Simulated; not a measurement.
# TaRu: the effect of functional

Crystal: TaRu.

```
Ta Ru
1.0
     1.62035   -2.29381    0.00000
     1.62035    2.29381    0.00000
     0.00000    0.00000    4.07745
Ta Ru
1 1
Direct
  0.50000 0.50000 0.50000
  0.00000 0.00000 0.00000
```

The cell comes from a database or a generator and needn't be the stable form of this composition.

The cell isn't the ideal one: volume scaled by 0.94.

Alike in all runs:

- Program: an electronic-structure code
- Task: single point
- Potentials or basis: all-electron LAPW, scalar-relativistic
- Basis error allowed: 0.001 eV/atom
- k mesh: 10 × 10 × 7
- Occupations: fermi-dirac, width 0.05 eV
- Spin: no spin polarisation

| functional | cutoff | pressure (GPa) |
| --- | --- | --- |
| LDA | 310 eV (chosen from the basis error) | ? |
| PBEsol | 311 eV (chosen from the basis error) | 7.2 |
| r2SCAN | 311 eV (chosen from the basis error) | 11.5 |

Problem. What does the run with functional LDA give?

Solution. Pressure 1.4 GPa.

Time and hardware: 3 timed runs behind this (inputs of 2 atoms) needed 59 to 88 s of wall time each, on one thread of Intel Xeon Platinum 8259CL (Skylake/Cascade Lake). The hosts were shared, so the times are rough. The program was a development build.
